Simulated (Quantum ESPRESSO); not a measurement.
Runs of Quantum ESPRESSO 7.5 on TePtSe. Symmetry: P3m1, No. 156, trigonal system. The conventional cell has a = 3.908 Å, b = 3.908 Å, c = 5.342 Å, α = 90.00°, β = 90.00°, γ = 120.00°. Pt (site symmetry 3m) is surrounded by 3 Se at 2.59 Å and 3 Te at 2.65 Å. Te (site symmetry 3m) is surrounded by 3 Pt at 2.65 Å. Around Se (site symmetry 3m) lie 3 Pt at 2.59 Å. The cell comes from a database or a generator and needn't be the stable form of this composition.

```csv
task,level,potentials or basis,cell,k mesh,cutoff (eV),form of the LDA correlation,SCF threshold,symmetry,gap on the mesh (eV),pressure (GPa),V0 of scaled cells (Å³/atom),B0 (GPa),largest force (eV/Å)
equation of state,LDA,GBRV 1.5 LDA,as given,8 × 8 × 5,612,PZ81,6e-10 Ry,-,-,-,22.77,(a),-
single point,PBEsol,GBRV 1.5 PBEsol,as given,8 × 8 × 5,612,-,6e-10 Ry,-,none,-1.9,-,-,0.34
band structure,LDA,GBRV 1.5 LDA,as given,8 × 8 × 5,612,PZ81,6e-10 Ry,-,none,-3.9,-,-,(b)
band structure,PBEsol,GBRV 1.5 PBEsol,as given,8 × 8 × 5,612,-,6e-10 Ry,-,none,-1.9,-,-,0.34
equation of state,PBEsol,GBRV 1.5 PBEsol,as given,8 × 8 × 5,612,-,6e-10 Ry,-,-,-,23.17,115,-
band structure,r2SCAN,SG15 PBE 1.2,as given,6 × 6 × 4,952,-,1e-08 Ry,off,none,-0.1,-,-,0.07
single point,PBEsol,GBRV 1.5 PBEsol,"atoms moved at random, drawn with an rms of 0.05 Å",8 × 8 × 5,612,-,6e-10 Ry,-,none,-2.2,-,-,0.91
```

Alike in all rows: no spin polarisation; smearing fermi-dirac 0.05 eV.

Fill in the values left out.

(a) 122; (b) 0.32.

Caveats: spin-orbit coupling is left out, which moves the levels of the heavy elements (some runs); the cell was scaled at fixed shape and fractional positions, which overstates the stiffness of a crystal with free parameters, most of all of layers and chains (some runs); the potentials were made for another functional, which shifts forces and pressure (some runs).

A k mesh can miss the band edges, and the runs leave out spin-orbit coupling on Pt, Se, Te.

A gap of «none» marks a metal or a gap under the smearing width.

The runs don't all hold the same shells in valence.

Wall-clock times with 3 atoms in the input: PBEsol single point (2 runs), 26 to 54 s each; LDA band structure, 50 s; PBEsol band structure, 53 s; PBEsol equation of state, 2.4 min; LDA equation of state, 2.4 min; r2SCAN band structure, 4.2 min. They ran on 2 MPI ranks of Intel Xeon 6975P-C (Granite Rapids). Each time covers all that its run computed. The hosts were shared with other jobs, which can slow a run.
